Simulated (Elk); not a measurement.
# SnTe: equation of state with PBEsol

SnTe:

```
Te Sn
1.0
     0.00000    3.61115    3.61115
     3.61115    0.00000    3.61115
     3.61115    3.61115    0.00000
Te Sn
1 1
Cartesian
  1.8056 1.8056 1.8056
  0.0000 0.0000 0.0000
```

Measurements of this composition are mostly on another form, of space group No. 225.

- Program: Elk 11.2.3 (patched build)
- Task: equation of state
- Functional: PBEsol
- Potentials or basis: APW+lo converged
- rgkmax: 10
- k mesh: 7 × 7 × 7
- Occupations: fermi-dirac, width 0.05 eV
- Spin: no spin polarisation

* Equilibrium volume: 44.45 Å³/atom
* Bulk modulus: 27 GPa
* Pressure derivative of the bulk modulus: 3.7 (rough: it moves with the points fitted)

Energy against volume, from the lowest point:
```
volume (Å³/atom)  energy (meV/atom)
          44.265               0.00
          45.207               1.00
          46.149               5.02
          47.091              11.75
          48.033              21.16
          48.974              32.75
          49.916              46.40
```

All runs of the series together: 8.5 min on 2 threads of AMD EPYC 9R45 96-Core Processor (Zen 5) (shared host).

The run has no spin-orbit coupling, so splittings on Te are missing.
